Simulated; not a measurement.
# Ti2Ag (I4/mmm): notebook, part 2 of 2

Earlier steps stand in the parts before.

### Step 3. Phonons, PBEsol

input.yaml reads:

```yaml
crystal:
  lattice:
    - [-1.47266412, 1.47266412, 5.91195787]
    - [1.47266412, -1.47266412, 5.91195787]
    - [1.47266412, 1.47266412, -5.91195787]
  atoms:
    - { symbol: Ag, position: [0.0, 0.0, 0.0] }
    - { symbol: Ti, position: [0.67151062, 0.67151062, 0.0] }
    - { symbol: Ti, position: [0.32848938, 0.32848938, 0.0] }
hamiltonian:
  xc: pbesol
  pseudopotentials: { kind: paw }
kpoints:
  mp_grid: { grid: [12, 12, 12] }
scf:
  occupations: { method: fermi_dirac, width: 0.05 }
phonons:
  method: dfpt
```

Potentials or basis: built-in PAW.

Launch:

```console
$ dft run input.yaml --threads 2 --pin off --max-ram 5632MiB --backend cpu --events-out ev --progress --plain --runs-dir out
```

Log:

```text
Warning: RAYON_NUM_THREADS=2 ignored (pool sized by the plan → 2); use --threads N
zone centre: on kpoints.mp_grid the ground state, and the responses unless they are solved on pairs of k-points, stand on 280 of the mesh's 1728 k-points, reduced under 4 symmetry operations, with k and −k counted as one. Each operation leaves every solved displacement unchanged or reverses it
Engine: dft, aarch64-unknown-linux-gnu
Pseudopotentials: kind: paw
Pseudopotential: Ag, paw, valence charge 19, recommended cutoff 420 eV (normal), Ag.paw
Pseudopotential: Ti, paw, valence charge 12, recommended cutoff 420 eV (normal), Ti.paw
Functional definition: PBEsol
  exchange = pbesol_x
  correlation = pbesol_c
[... 54 lines left out ...]
  k-point 1: bands = ["-77.6185", "-41.8576", "-41.7395", "-41.0841", "-41.0683", "-41.0682", "-18.3562", "-18.1261", "-18.1119", "-17.9469", "-17.9182", "-17.9061", "8.0199", "8.9400", "9.1806", "10.1905", "10.2437", "10.7516", "12.0122", "13.3638", "13.4267", "15.2689", "15.3225", "15.9891", "16.5872", "16.5930"]
  k-point 2: bands = ["-77.6170", "-41.8332", "-41.7368", "-41.0834", "-41.0797", "-41.0793", "-18.3435", "-18.1826", "-18.1748", "-17.9861", "-17.9472", "-17.9206", "8.8054", "9.2716", "9.4781", "9.9088", "10.0299", "10.4904", "12.7238", "13.3746", "13.7601", "15.2014", "15.4230", "15.8571", "16.1431", "16.6014"]
  k-point 279: bands = ["-77.6191", "-41.8701", "-41.7361", "-41.0850", "-41.0641", "-41.0641", "-18.3543", "-18.0885", "-18.0885", "-17.9821", "-17.8912", "-17.8912", "8.2758", "8.8144", "9.4147", "9.7375", "10.3293", "10.3293", "10.8588", "13.4326", "13.7011", "15.0441", "15.8191", "15.8191", "16.6683", "17.0686"]
--- Phonons (Γ-DFPT): 4 representative perturbations + reference, on 280 of 1728 k-points (Σ response iterations 12) ---
  k mesh reduced under 4 symmetry operations, with k and −k counted as one. Each operation leaves every solved displacement unchanged or reverses it
  ASR residual: 2.545e-4 → 0.000e0 eV/Å²; symmetrization residual: 1.095e-5 eV/Å²
  ASR residual per site (eV/Å²): 3.27e-5 2.54e-4 2.54e-4
  Γ frequencies (cm⁻¹): 0.00 0.00 0.00 126.84 126.84 150.49 229.42 229.42 285.86
  non-analytic LO–TO correction: not included (Born effective charges unavailable; polar crystals: no LO–TO splitting at Γ)
```

It took 3.8 min on 2 threads of Arm Neoverse V1, shared host; peak memory 1.5 GiB.

Results:

```
Free energy                   : -12470.2829 eV
Band gap on the k mesh        : none (metal or under the smearing width)
Highest phonon frequency at Γ : 286 cm⁻¹
```

Phonon frequencies in cm⁻¹ (negative: imaginary):
```tsv
q point	frequencies
(0.000, 0.000, 0.000)	0 0 0 127 127 150 229 229 286
```

Caveat: the PAW data sets come from PBE, with cores solved anew for the run's functional, which leaves a small shift of forces and pressure.

### Step 4. Elastic constants, PBEsol

input.yaml: that of step 3 with these lines changed.

```diff
@@ -16,3 +16,7 @@
   occupations: { method: fermi_dirac, width: 0.05 }
-phonons:
-  method: dfpt
+output:
+  forces: true
+  stress: true
+elastic:
+  mode: clamped_ion
+  stencil: two_point
```

Potentials or basis: built-in PAW.

Launch:

```console
$ dft run input.yaml --threads 2 --pin off --max-ram 5632MiB --backend cpu --events-out ev --progress --plain --runs-dir out
```

Log:

```text
Warning: RAYON_NUM_THREADS=2 ignored (pool sized by the plan → 2); use --threads N
[... 7 set-up lines as earlier in the session ...]
Crystal: 3 atoms, lattice volume = 51.286 Å³
Basis set: ecut = 420 eV, 999 PW (Γ), exchange–correlation on 90×90×90 points (8 copies of the dense FFT grid, shifted against one another)
Bands: 26, of which v1, the nominal top of the filled ones, is band 22 counted from 1 (21 counted from 0)
Symmetry: 16 space group operations
Space group: I4/mmm (ITA 139), of the structure as read, at distance tolerance 3.7e-5 Å
k-points: 163 of 1728
Non-local potential: Ag, projectors of the file, l = 0: 3, l = 1: 2, l = 2: 2, l = 3: 1
Non-local potential: Ti, projectors of the file, l = 0: 3, l = 1: 2, l = 2: 3, l = 3: 1
[... 166 lines left out ...]
  reference stress σ⁰ (GPa):      3.619      3.619      3.038     -0.000     -0.000     -0.000
  C* (energy form; C + prestress term) asymmetry max|C*_kj − C*_jk| = 2.628e-2 GPa — a small one proves nothing (zero by symmetry where the batch's group is 432, −43m or m−3m); a large one is finite-difference/SCF noise where every solve meets its electron count
  moduli (Voigt/Reuss/Hill, GPa): K = 112.32/111.50/111.91   G = 56.13/38.22/47.17   E = 124.09   ν = 0.315
  mechanically stable: yes (min eigenvalue of sym C = 29.30 GPa)
  strain η (Voigt 11):  stress-route row diagonal C_11 = 191.07 GPa, energy-path curvature d²(F+E_count+ΔE)/dδ²/Ω₀ = 191.03 GPa
         δ    σ_11 (GPa)             F (eV)   n_scf  n_hpsi   n_pw
    -2.000e-3       3.2343      -12470.2851398      10  143576   1020
     2.000e-3       3.9985      -12470.2805061       7  106920   1024
  strain η (Voigt 33):  stress-route row diagonal C_33 = 144.08 GPa, energy-path curvature d²(F+E_count+ΔE)/dδ²/Ω₀ = 144.09 GPa
         δ    σ_33 (GPa)             F (eV)   n_scf  n_hpsi   n_pw
    -2.000e-3       2.7483      -12470.2847978      10   82122   1016
     2.000e-3       3.3246      -12470.2809074       7   63017   1024
  strain η (Voigt 23):  stress-route row diagonal C_44 = 78.35 GPa, energy-path curvature d²(F+E_count+ΔE)/dδ²/Ω₀ = 76.67 GPa
         δ    σ_23 (GPa)             F (eV)   n_scf  n_hpsi   n_pw
    -2.000e-3      -0.1567      -12470.2828955       8  207743   1022
     2.000e-3       0.1567      -12470.2828955       7  180087   1022
  strain η (Voigt 12):  stress-route row diagonal C_66 = 29.30 GPa, energy-path curvature d²(F+E_count+ΔE)/dδ²/Ω₀ = 27.45 GPa
         δ    σ_12 (GPa)             F (eV)   n_scf  n_hpsi   n_pw
    -2.000e-3      -0.0586      -12470.2829275       7  116675   1024
     2.000e-3       0.0586      -12470.2829275       6   97347   1024
```

elastic.tsv:

```text
# convention: tension-positive GPa; Voigt order 11 22 33 23 13 12; engineering shear strains; stresses and constants hold the Pulay correction, whose part of sigma0, of c and of each member's stress the lines and columns named pulay_correction_..._gpa give (of c_energy it is that of c and, on the columns of strains 1 to 3, that of sigma0; of a layer's constants it is that of c in the plane, times a tenth of its plane spacing in ang); where a line pulay_correction_withheld stands none holds it
[... 15 lines left out ...]
6	0.0000000000e0	0.0000000000e0	2.9582283946e-31	0.0000000000e0	0.0000000000e0	2.9303487630e1	-3.4741667746e-17	-3.4741667746e-17	-3.4741667746e-17	0.0000000000e0	0.0000000000e0	2.9303487630e1	0.0000000000e0	0.0000000000e0	0.0000000000e0	0.0000000000e0	0.0000000000e0	6.4194293552e-3
```

elastic_members.tsv:

```text
[... 28 lines left out ...]
5	2.0000000000e-3	3.6190331898e0	3.6190331898e0	3.0372693293e0	-5.2112501619e-16	-3.4741667746e-16	5.8607027727e-2	-1.2470282927e4	-1.2470274746e4	6	97347	1024	nan	nan	0.0000000000e0	-2.1398055651e-2	-2.1398055651e-2	-2.1747069705e-2	2.3070638737e-18	2.4565565236e-18	1.2839021054e-5	-1.8280979457e-6	0.0000000000e0
```

It took 2.2 min on 2 threads of Arm Neoverse V1, shared host; peak memory 0.84 GiB.

What came out:

```
Free energy            : -12470.2829 eV
Pressure               : -3.4 GPa
Largest force          : 0.031 eV/Å
Band gap on the k mesh : none (metal or under the smearing width)
Voigt bulk modulus     : 112 GPa
```

Forces in eV/Å, atoms in the order of the input:
```
Ag   0.000  0.000  0.000
Ti   0.000  0.000  0.031
Ti   0.000  0.000 -0.031
```

Elastic tensor in Voigt notation (GPa, ions clamped, in the Cartesian axes of the cell as first typed):
```
191  36 103   0   0   0
 36 191 103   0   0   0
103 103 144   0   0   0
  0   0   0  78   0   0
  0   0   0   0  78   0
  0   0   0   0   0  29
```

Caveat: the cell is more than 3 GPa from zero pressure, which shifts response properties; elastic constants of metals need much finer meshes, so these are rough; the PAW data sets come from PBE, with cores solved anew for the run's functional, which leaves a small shift of forces and pressure.

### Step 5. Summary

```csv
task,spin,k mesh,points for each segment of the path,atoms under strain,gap on the mesh (eV),pressure (GPa),largest force (eV/Å)
band structure,"SOC, no magnetisation",13 × 13 × 13,14,-,none,-3.5,0.01
phonons,off,12 × 12 × 12,-,-,none,-,-
elastic constants,off,12 × 12 × 12,-,clamped,none,-3.4,0.03
```

Alike in all rows: level PBEsol; potentials or basis built-in PAW; cell as given; cutoff (eV) 420; smearing fermi-dirac 0.05 eV.

Caveats: the PAW data sets come from PBE, with cores solved anew for the run's functional, which leaves a small shift of forces and pressure; the cell is more than 3 GPa from zero pressure, which shifts response properties (some runs); elastic constants of metals need much finer meshes, so these are rough (some runs).

Absolute energies hang on the potentials; compare differences alone.
